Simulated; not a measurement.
## A series in volume scale on BN

All results are calculated. Free energy against uniform scaling of the volume at fixed shape and fractions; periodic cell, basis, potentials, k mesh and filling as listed.

The cell before it is scaled or strained (space group P1, No. 1):
```
cell vectors (Å)
   2.5164     0.0000     0.0000
  -1.2509     2.1835     0.0000
  -0.6328    -1.0917     3.0326
atoms (fractions of the cell vectors)
B   0.97964  0.98350  0.00181
N   0.66851  0.33238  0.98500
```

Settings of every row: functional r2SCAN; dispersion none; potentials PAW; wave cutoff 600 eV; density cutoff 2400 eV; k mesh 10x10x6; k shift 0x0x0; occupations fixed; smearing width 0 eV; spin none; SCF threshold exponent -10.

Limits: a layered crystal: even scaling strains the bonds within the layers, so this curve is stiffer than the crystal under pressure; the cell comes from a prototype or a list of computed structures and needn't be the stable phase.

```
row  volume scale  V (Å³/atom)  energy above lowest point (meV/atom)  pressure (GPa)
  1        0.9406        7.837                                  20.6           16.14
  2        0.9703        8.084                                     ?               ?
  3             1        8.331                                     0           -1.95
  4        1.0297        8.579                                   8.8           -9.31
  5        1.0594        8.826                                  28.3          -15.72
```

Question: what energy above lowest point and pressure should row 2 give?

Worked fit of energy above lowest point. Take u = (V_r/V)^(2/3) − 1 with V_r = 8.455 Å³ an atom, which is twice the finite (Eulerian) strain; such expansions in the strain, on which the Birch-Murnaghan equation of state is built, carry the rest volume and the bulk modulus. The shown rows have u = 0.0519, 0.0099, -0.00966, -0.02822. Least squares give energy above lowest point = 2.99 − 460.6 × u + 15416 × u² meV/atom; a straight line predicts inner rows, each left out in turn, worse (root mean square 15 against 0.16 meV/atom). The rows lie off it by 0.0, 0.1, -0.1, 0.0. Its lowest point lies at u = 0.0149, or V = 8.269 Å³ an atom, and the curvature there gives the bulk modulus at fixed shape and fractions, B = (4/9)(1 + u)² E″(u)/V = 273 GPa. Letting shape and atoms relax would as a rule lower it, by much in layered, chain or molecular crystals. The withheld row has u = 0.03037, so the fit gives 2.99 − 460.6 × (0.03037) + 15416 × (0.03037)² = 3.2 meV/atom.

The calculation gave 3.3 meV/atom. The fit lies 0.1 meV/atom (0.35 % of the column's range) below it, one unit of the last digit.

Worked fit of pressure. Take u = (V_r/V)^(2/3) − 1 with V_r = 8.455 Å³ an atom, which is twice the finite (Eulerian) strain; such expansions in the strain, on which the Birch-Murnaghan equation of state is built, carry the rest volume and the bulk modulus. The shown rows have u = 0.0519, 0.0099, -0.00966, -0.02822. Least squares give pressure = −5.76 + 377.14 × u + 863 × u² GPa; a straight line predicts inner rows, each left out in turn, worse (root mean square 0.84 against 0.025 GPa). The rows lie off it by 0.00, -0.01, 0.01, 0.00. The pressure vanishes at u = 0.0148, or V = 8.271 Å³ an atom, and there the bulk modulus at fixed shape and fractions is B = −V dP/dV = (2/3)(1 + u) dP/du = 272 GPa. Letting shape and atoms relax would as a rule lower it, by much in layered, chain or molecular crystals. The withheld row has u = 0.03037, so the fit gives −5.76 + 377.14 × (0.03037) + 863 × (0.03037)² = 6.49 GPa.

The calculation gave 6.47 GPa. The fit lies 0.02 GPa (0.063 % of the column's range) above it; its largest miss of a shown row is 0.01 GPa.

Cost: 5 timed runs behind this (inputs of 2 atoms) took 6.7 to 8.6 s of wall time each (median 7.8 s), on one thread of Intel Xeon Platinum 8488C (Sapphire Rapids). The hosts were shared, so the times are rough. The program was a development build.
